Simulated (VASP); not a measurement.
# TiSi (Amm2) in VASP: notebook

Runs on TiSi. Level: PBEsol. Tasks: single point.

Program: VASP 6.6.1. These are calculated values, not measurements. Logs are shortened: lines on timing, memory, paths and dates and some standing lists are left out, and cuts for length are marked.

## 1. The structure

Symmetry: Amm2, No. 38, orthorhombic system. The conventional cell has a = 3.799 Å, b = 3.613 Å, c = 4.279 Å, α = 90.00°, β = 90.00°, γ = 90.00°. Ti (site symmetry mm2) has 8 Si at 2.62 to 2.90 Å and 4 Ti at 2.80 Å as nearest neighbours. Si (site symmetry mm2) is surrounded by 8 Ti at 2.62 to 2.90 Å and 4 Si at 2.80 Å.

The cell comes from a database or a generator and needn't be the stable form of this composition.

## 2. Single point, PBEsol

Input file INCAR:

```
SYSTEM = TiSi
ALGO     = Fast           ! electronic algorithm
EDIFF    = 1E-6           ! SCF threshold, eV
ENCUT    = 520            ! plane-wave cutoff, eV
GGA      = PS             ! functional
ISIF     = 2              ! what is computed and relaxed
ISMEAR   = 0              ! smearing method
LASPH    = .True.         ! aspherical terms in the spheres
LCHARG   = .False.        ! write CHGCAR
LREAL    = .False.        ! projectors in reciprocal space
LWAVE    = .False.        ! write WAVECAR
NBANDS   = 15             ! bands
NELM     = 100            ! most SCF steps
PREC     = Accurate       ! precision mode
SIGMA    = 0.1            ! smearing width, eV
```

Input file KPOINTS:

```
k-points
0
Gamma
  6 6 6
  0 0 0
```

Input file POSCAR:

```
TiSi
1.0
    3.7989490000      0.0000000000      0.0000000000
    0.0000000000      1.8066970000      2.1394810000
    0.0000000000     -1.8066970000      2.1394810000
Ti Si
1 1
Direct
    0.0000000000      0.0448360000      0.0448360000
    0.5000000000      0.5566640000      0.5566640000
```

Potentials or basis: VASP PAW PBE potentials, release 64 (Ti_sv, Si).

Launch:

```console
> cat potpaw_PBE.64/Ti_sv/POTCAR potpaw_PBE.64/Si/POTCAR > POTCAR
> mpirun -np 1 vasp_std > vasp.out
```

OUTCAR:

```text
SYSTEM = TiSi
   EDIFF = 1E-6
   ENCUT = 520
   GGA = PS
   ISIF = 2
   ISMEAR = 0
   LASPH = .True.
   LREAL = .False.
   NELM = 100
   PREC = Accurate

 ion  position               nearest neighbor table
   1  0.000  0.045  0.045-   2 2.62   2 2.62   2 2.62   2 2.62   2 2.82   2 2.82   2 2.90   2 2.90

   2  0.500  0.557  0.557-   1 2.62   1 2.62   1 2.62   1 2.62   1 2.82   1 2.82   1 2.90   1 2.90

  LATTYP: Found a base centered orthorhombic cell.
 ALAT       =     3.6133940000
 B/A-ratio  =     1.1841946934
 C/A-ratio  =     1.0513519976

  Lattice vectors:

 A1 = (   0.0000000000,   1.8066970000,  -2.1394810000)
 A2 = (   0.0000000000,   1.8066970000,   2.1394810000)
 A3 = (   3.7989490000,   0.0000000000,   0.0000000000)

Analysis of symmetry for initial positions (statically):
=====================================================================
 Subroutine PRICEL returns:
 Original cell was already a primitive cell.

 Routine SETGRP: Setting up the symmetry group for a
 base centered orthorhombic supercell.

 Subroutine GETGRP returns: Found  4 space group operations
 (whereof  4 operations were pure point group operations)
 out of a pool of  8 trial point group operations.

The static configuration has the point symmetry C_2v.

Analysis of symmetry for dynamics (positions and initial velocities):
=====================================================================
 Subroutine PRICEL returns:
 Original cell was already a primitive cell.

 Routine SETGRP: Setting up the symmetry group for a
 base centered orthorhombic supercell.

 Subroutine GETGRP returns: Found  4 space group operations
 (whereof  4 operations were pure point group operations)
 out of a pool of  8 trial point group operations.

The dynamic configuration has the point symmetry C_2v.

 Subroutine INISYM returns: Found  4 space group operations
 (whereof  4 operations are pure point group operations),
 and found     1 'primitive' translations

----------------------------------------------------------------------------------------

                                     Primitive cell

  volume of cell :      29.3689

  direct lattice vectors                    reciprocal lattice vectors
     3.798949000  0.000000000  0.000000000     0.263230699  0.000000000  0.000000000
     0.000000000  1.806697000  2.139481000     0.000000000  0.276748121  0.233701538
     0.000000000 -1.806697000  2.139481000     0.000000000 -0.276748121  0.233701538

  length of vectors
     3.798949000  2.800273736  2.800273736     0.263230699  0.362223593  0.362223593

  position of ions in fractional coordinates (direct lattice)
     0.000000000  0.044836000  0.044836000
     0.500000000  0.556664000  0.556664000

  ion indices of the primitive-cell ions
   primitive index   ion index
                 1           1
                 2           2

----------------------------------------------------------------------------------------

 KPOINTS: k-points

Automatic generation of k-mesh.
 Grid dimensions read from file:
 generate k-points for:    6    6    6

 Generating k-lattice:

  Cartesian coordinates                     Fractional coordinates (reciprocal lattice)
     0.043871783  0.000000000  0.000000000     0.166666667  0.000000000  0.000000000
     0.000000000  0.046124687  0.038950256     0.000000000  0.166666667  0.000000000
     0.000000000 -0.046124687  0.038950256     0.000000000  0.000000000  0.166666667

  Length of vectors
     0.043871783  0.060370599  0.060370599

  Shift w.r.t. Gamma in fractional coordinates (k-lattice)
     0.000000000  0.000000000  0.000000000

 Subroutine IBZKPT returns following result:
 ===========================================

 Found     52 irreducible k-points:

 Following reciprocal coordinates:
            Coordinates               Weight
  0.000000  0.000000  0.000000      1.000000
  0.166667  0.000000  0.000000      2.000000
  0.333333  0.000000  0.000000      2.000000
  0.500000  0.000000  0.000000      1.000000
  0.000000  0.166667  0.000000      4.000000
  0.166667  0.166667  0.000000      8.000000
[... 16 lines left out ...]
  0.333333  0.333333  0.166667      8.000000
  0.500000  0.333333  0.166667      4.000000
 [... further k-points ...]
   k-points           NKPTS =     52   k-points in BZ     NKDIM =     52   number of bands    NBANDS=     15
   number of dos      NEDOS =    301   number of ions     NIONS =      2
   total plane-waves  NPLWV =  16128
   dimension x,y,z NGX =    28 NGY =   24 NGZ =   24
   dimension x,y,z NGXF=    56 NGYF=   48 NGZF=   48
   ions per type =               1   1
   NGX,Y,Z   is equivalent  to a cutoff of  12.25, 14.25, 14.25 a.u.
   NGXF,Y,Z  is equivalent  to a cutoff of  24.51, 28.50, 28.50 a.u.
 SYSTEM =  TiSi
   PREC   = accura    normal or accurate (medium, high low for compatibility)
   ISTART =      0    job   : 0-new  1-cont  2-samecut
   ICHARG =      2    charge: 1-file 2-atom 10-const
   ISPIN  =      1    spin polarized calculation?
   LNONCOLLINEAR =      F non collinear calculations
   LSORBIT =      F    spin-orbit coupling
   LASPH  =      T    aspherical Exc in radial PAW
   ENCUT  =  520.0 eV  38.22 Ry    6.18 a.u.   7.06  5.21  5.21*2*pi/ulx,y,z
   NELM   =    100;   NELMIN=  2; NELMDL= -5     # of ELM steps
   EDIFF  = 0.1E-05   stopping-criterion for ELM
   LREAL  =      F    real-space projection
   EDIFFG = 0.1E-04   stopping-criterion for IOM
   NSW    =      0    number of steps for IOM
   IBRION =     -1    ionic relax: 0-MD 1-quasi-New 2-CG
   NFREE  =      0    steps in history (QN), initial steepest desc. (CG)
   ISIF   =      2    stress and relaxation
   ISYM   =      2    0-nonsym 1-usesym 2-fastsym
   POTIM  = 0.5000    time-step for ionic-motion
   TEBEG  =    0.0;   TEEND  =   0.0 temperature during run
   PSTRESS=    0.0 pullay stress
   NELECT =      16.0000    total number of electrons
   NUPDOWN=      -1.0000    fix difference up-down
   EMIN   =  10.00;   EMAX   =-10.00  energy-range for DOS
   EFERMI =   0.00;   METHOD = LEGACY
   ISMEAR =     0;   SIGMA  =   0.10  broadening in eV -4-tet -1-fermi 0-gaus
   EFERMI_NEDOS =   21; number of points for ismear=-14 and -15
   IALGO  =     68    algorithm
   IMIX   =      4    mixing-type and parameters
     AMIX     =   0.40;   BMIX     =  1.00
     AMIX_MAG =   1.60;   BMIX_MAG =  1.00
  volume/ion in A,a.u.               =      14.68        99.10
  Fermi-wavevector in a.u.,A,eV,Ry     =   1.337065  2.526686 24.323706  1.787742
  Thomas-Fermi vector in A             =   2.465642
   LORBIT       =      0    0 simple, 1 ext, 2 COOP (PROOUT), +10 PAW based schemes
   GGA     = PS    functional components
   LHFCALC =     F    Hartree Fock is set to
   AEXX    =    0.0000 exact exchange contribution
   IVDW    =     0    specifies the selected vdW correction
   LEPSILON=     F    determine dielectric tensor
   LRPA    =     F    only Hartree local field effects (RPA)
 non-spin polarized calculation
 RMM-DIIS sequential band-by-band and
 Gauss-broadening in eV      SIGMA  =   0.10
  energy-cutoff  :      520.00
  volume of cell :       29.37
 maximum number of plane-waves:       814
   NGX = 15   NGY = 11   NGZ = 11

 number of electron      16.0000003 magnetization

 Free energy of the ion-electron system (eV)
  ---------------------------------------------------
  ext. energy  EPLUGINS =         0.00000000
  ---------------------------------------------------
  free energy    TOTEN  =       -15.30180074 eV

  energy without entropy =      -15.29467635  energy(sigma->0) =      -15.29823855

 E-fermi :   9.8529     XC(G=0): -11.8175

 val. band max:        9.8521175647   @ k =   0.0000   0.5000   0.3333
 cond. band min:       9.8981878466   @ k =   0.5000  -0.1667   0.1667
 fundamental gap:      0.0460702820
 Fermi energy:         9.8529355517

 k-point     1 :       0.0000    0.0000    0.0000
  band No.  band energies     occupation
      1     -46.5009      2.00000
      2     -23.0080      2.00000
      3     -22.6076      2.00000
      4     -22.4934      2.00000
      5      -1.7001      2.00000
      6       7.5830      2.00000
      7       8.3680      2.00000
      8       8.8993      2.00000
      9      11.5923      0.00000
     10      12.3076      0.00000
     11      12.7708      0.00000
     12      15.0933      0.00000
     13      15.9344      0.00000
     14      16.3501      0.00000
     15      18.4866      0.00000

 k-point     2 :       0.1667    0.0000    0.0000
  band No.  band energies     occupation
      1     -46.5004      2.00000
      2     -23.0190      2.00000
      3     -22.6071      2.00000
      4     -22.4930      2.00000
      5      -1.4402      2.00000
      6       6.1028      2.00000
      7       8.9702      2.00000
      8       9.4054      2.00000
      9      11.2391      0.00000
     10      12.1201      0.00000
     11      12.7924      0.00000
     12      15.8237      0.00000
     13      16.3722      0.00000
     14      17.1858      0.00000
     15      18.0655      0.00000

 k-point     3 :       0.3333    0.0000    0.0000
  band No.  band energies     occupation
      1     -46.4995      2.00000
      2     -23.0409      2.00000
      3     -22.6062      2.00000
      4     -22.4922      2.00000
      5      -0.7879      2.00000
      6       4.3581      2.00000
      7       9.1209      2.00000
      8      10.2478      0.00000
      9      10.7272      0.00000
     10      11.8115      0.00000
     11      12.8361      0.00000
     12      17.2393      0.00000
     13      17.3118      0.00000
     14      17.4366      0.00000
     15      18.7830      0.00000
[... 343 lines left out ...]
 k-point    23 :       0.3333    0.3333    0.1667
  band No.  band energies     occupation
      1     -46.4337      2.00000
      2     -22.9676      2.00000
      3     -22.9307      2.00000
      4     -22.6430      2.00000
      5       1.1446      2.00000
      6       6.1754      2.00000
      7       7.2360      2.00000
      8       9.7933      1.60133
      9      10.7538      0.00000
     10      11.5797      0.00000
     11      12.4268      0.00000
     12      13.3100      0.00000
     13      15.3835      0.00000
     14      17.9247      0.00000
     15      19.3087      0.00000

 k-point    24 :       0.5000    0.3333    0.1667
  band No.  band energies     occupation
      1     -46.4333      2.00000
      2     -22.9761      2.00000
      3     -22.9295      2.00000
      4     -22.6424      2.00000
      5       1.3781      2.00000
      6       5.7250      2.00000
      7       7.2890      2.00000
      8       9.7356      1.90309
      9      11.3301      0.00000
     10      11.6464      0.00000
     11      11.7764      0.00000
     12      13.1807      0.00000
     13      15.7608      0.00000
     14      17.2025      0.00000
     15      19.5953      0.00000

 [... further k-points ...]

------------------------ aborting loop because EDIFF is reached ----------------------------------------

  FORCE on cell =-STRESS in cart. coord.  units (eV):
  Direction    XX          YY          ZZ          XY          YZ          ZX
  --------------------------------------------------------------------------------------
  -------------------------------------------------------------------------------------
  Total       -0.8070069     -0.7565234     -0.7937993      0.0000000      0.0000000      0.0000000
  in kB      -44.0251247    -41.2710722    -43.3046049      0.0000000      0.0000000      0.0000000
  external PRESSURE =     -42.8669339 kB  Pullay stress =       0.0000000 kB

 VOLUME and BASIS-vectors are now :
 -----------------------------------------------------------------------------
  energy-cutoff  :      520.00
  volume of cell :       29.37
      direct lattice vectors                 reciprocal lattice vectors
     3.798949000  0.000000000  0.000000000     0.263230699  0.000000000  0.000000000
     0.000000000  1.806697000  2.139481000     0.000000000  0.276748121  0.233701538
     0.000000000 -1.806697000  2.139481000     0.000000000 -0.276748121  0.233701538

 POSITION                                       TOTAL-FORCE (eV/Angst)
 -----------------------------------------------------------------------------------
      0.00000      0.00000      0.19185         0.000000      0.000000      0.042789
      1.89947      0.00000      2.38194         0.000000      0.000000     -0.042789
 -----------------------------------------------------------------------------------
    total drift:                               -0.000000      0.000000     -0.000014

  FREE ENERGIE OF THE ION-ELECTRON SYSTEM (eV)
  ---------------------------------------------------
  free  energy   TOTEN  =       -15.3018007355 eV

  energy  without entropy=      -15.2946763547  energy(sigma->0) =      -15.29823855
```

Run time: 16 s. Hardware: 1 thread of Intel Xeon 6975P-C (Granite Rapids), shared host; peak memory 0.15 GiB.

Results:

```
Free energy            : -15.3018 eV
Pressure               : -4.3 GPa
Largest force          : 0.043 eV/Å
Band gap on the k mesh : none (metal or under the smearing width)
```

Forces in eV/Å, atoms in the order of the input:
```
Ti   0.000  0.000  0.043
Si   0.000  0.000 -0.043
```

Stress tensor (GPa, compression positive):
```
-4.40  0.00  0.00
 0.00 -4.13  0.00
 0.00  0.00 -4.33
```

Levels at points of the mesh, in eV from the Fermi level:
| k point | band 4 | band 5 | band 6 | band 7 | band 8 | band 9 | band 10 | band 11 | band 12 | band 13 |
| --- | --- | --- | --- | --- | --- | --- | --- | --- | --- | --- |
| (0.00, 0.00, 0.00) | -32.35 | -11.55 | -2.27 | -1.48 | -0.95 | 1.74 | 2.45 | 2.92 | 5.24 | 6.08 |
| (0.50, 0.00, 0.00) | -32.34 | -10.19 | -6.34 | -0.65 | 0.67 | 0.71 | 1.83 | 3.01 | 7.12 | 8.05 |
| (0.00, 0.50, 0.00) | -32.37 | -7.47 | -6.18 | -2.70 | -0.76 | 1.81 | 2.40 | 4.35 | 4.93 | 5.40 |
| (0.50, 0.50, 0.00) | -32.37 | -7.75 | -4.63 | -2.48 | -1.61 | 1.51 | 1.89 | 1.97 | 3.44 | 5.91 |
| (0.00, 0.50, 0.50) | -32.73 | -5.72 | -3.70 | -1.25 | -1.19 | -0.75 | -0.15 | 3.03 | 3.28 | 4.24 |
| (0.50, 0.50, 0.50) | -32.76 | -4.76 | -3.68 | -3.15 | -3.08 | 2.23 | 2.57 | 2.86 | 4.18 | 4.25 |

Caveat: the k mesh is coarse (spacing up to 0.38 Å⁻¹), so the values aren't converged; the PAW data sets were made with another functional, which shifts forces and pressure a little.

## 3. Single point, PBEsol (one atom moved)

Input file INCAR:

```
SYSTEM = TiSi
PREC = Accurate
ENCUT = 520
EDIFF = 1E-6
ISMEAR = 0
SIGMA = 0.1
LREAL = .False.
LASPH = .True.
NELM = 60
ALGO = Fast
ISIF = 2
LWAVE = .False.
LCHARG = .True.
GGA = PS
LELF = .True.
LVHAR = .True.
NBANDS = 15
```

Input file KPOINTS:

```
Automatic mesh
0
Gamma
  12 16 16
  0 0 0
```

POSCAR: that of step 2 with these lines changed.

```diff
@@ -8,3 +8,3 @@
 Direct
-    0.0000000000      0.0448360000      0.0448360000
+    0.0592269072      0.0448360000      0.0448360000
     0.5000000000      0.5566640000      0.5566640000
```

Potentials or basis: VASP PAW PBE potentials, release 64 (Ti_sv, Si).

Launch:

```console
> cat potpaw_PBE.64/Ti_sv/POTCAR potpaw_PBE.64/Si/POTCAR > POTCAR
> mpirun -np 1 vasp_std > vasp.out
```

OUTCAR:

```text
SYSTEM = TiSi
   PREC = Accurate
   ENCUT = 520
   EDIFF = 1E-6
   ISMEAR = 0
   LREAL = .False.
   LASPH = .True.
   NELM = 60
   ISIF = 2
   GGA = PS

 ion  position               nearest neighbor table
   1  0.059  0.045  0.045-   2 2.46   2 2.46   2 2.68   2 2.76   2 2.79   2 2.79   2 2.98
   2  0.500  0.557  0.557-   1 2.46   1 2.46   1 2.68   1 2.76   1 2.79   1 2.79   1 2.98

  LATTYP: Found a base centered orthorhombic cell.
 ALAT       =     3.6133940000
 B/A-ratio  =     1.1841946934
 C/A-ratio  =     1.0513519976

  Lattice vectors:
[... 623 lines left out ...]

  FORCE on cell =-STRESS in cart. coord.  units (eV):
  Direction    XX          YY          ZZ          XY          YZ          ZX
  --------------------------------------------------------------------------------------
  -------------------------------------------------------------------------------------
  Total        0.0595366      0.0193905     -0.5541114      0.0000000      0.0000000     -0.1572529
  in kB        3.2479377      1.0578232    -30.2287664      0.0000000      0.0000000     -8.5787109
  external PRESSURE =      -8.6410018 kB  Pullay stress =       0.0000000 kB

 VOLUME and BASIS-vectors are now :
 -----------------------------------------------------------------------------
  energy-cutoff  :      520.00
  volume of cell :       29.37
      direct lattice vectors                 reciprocal lattice vectors
     3.798949000  0.000000000  0.000000000     0.263230699  0.000000000  0.000000000
     0.000000000  1.806697000  2.139481000     0.000000000  0.276748121  0.233701538
     0.000000000 -1.806697000  2.139481000     0.000000000 -0.276748121  0.233701538

 POSITION                                       TOTAL-FORCE (eV/Angst)
 -----------------------------------------------------------------------------------
      0.22500      0.00000      0.19185        -1.845048      0.000000      0.063008
      1.89947      0.00000      2.38194         1.845048      0.000000     -0.063008
 -----------------------------------------------------------------------------------
    total drift:                               -0.000359     -0.000001     -0.000124

  FREE ENERGIE OF THE ION-ELECTRON SYSTEM (eV)
  ---------------------------------------------------
  free  energy   TOTEN  =       -15.1074008432 eV

  energy  without entropy=      -15.1018157415  energy(sigma->0) =      -15.10460829
```

stdout:

```text
POSCAR found type information on POSCAR TiSi
 POSCAR found :  2 types and       2 ions
 scaLAPACK will be used
 -----------------------------------------------------------------------------
|                                                                             |
|                                                                             |
[... 49 lines left out ...]
WARNING in EDDRMM: call to ZHEGV failed, returncode =   6  3     11
WARNING in EDDRMM: call to ZHEGV failed, returncode =   6  3      5
WARNING in EDDRMM: call to ZHEGV failed, returncode =   6  3      6
WARNING in EDDRMM: call to ZHEGV failed, returncode =   6  3     10
WARNING in EDDRMM: call to ZHEGV failed, returncode =   6  3      9
WARNING in EDDRMM: call to ZHEGV failed, returncode =   6  3      5
WARNING in EDDRMM: call to ZHEGV failed, returncode =   6  3      8
WARNING in EDDRMM: call to ZHEGV failed, returncode =   6  3     11
```

Wall time 7.1 min (1 thread of AMD EPYC 9R45 (Zen 5), shared host); peak memory 0.41 GiB.

Results:

```
Free energy            : -15.1074 eV
Pressure               : -0.9 GPa
Largest force          : 1.846 eV/Å
Band gap on the k mesh : none (metal or under the smearing width)
```

Forces in eV/Å, atoms in the order of the input:
```
Ti  -1.845  0.000  0.063
Si   1.845  0.000 -0.063
```

Stress tensor (GPa, compression positive):
```
 0.32  0.00 -0.86
 0.00  0.11  0.00
-0.86  0.00 -3.02
```

Levels at points of the mesh, in eV from the Fermi level:
```
           k point  band 6  band 7  band 8  band 9  band 10  band 11
(0.00, 0.00, 0.00)   -2.74   -1.12   -1.09    1.48     2.31     2.78
(0.50, 0.00, 0.00)   -6.40   -0.83    0.51    0.64     1.72     2.86
(0.00, 0.50, 0.00)   -6.21   -2.64   -0.91    1.61     2.25     4.23
(0.50, 0.50, 0.00)   -4.70   -2.52   -1.69    1.47     1.76     1.80
(0.00, 0.50, 0.50)   -3.87   -1.68   -1.27   -0.66     0.20     2.55
(0.50, 0.50, 0.50)   -4.27   -3.27   -2.68    1.99     2.46     3.09
```

Caveat: the PAW data sets were made with another functional, which shifts forces and pressure a little.
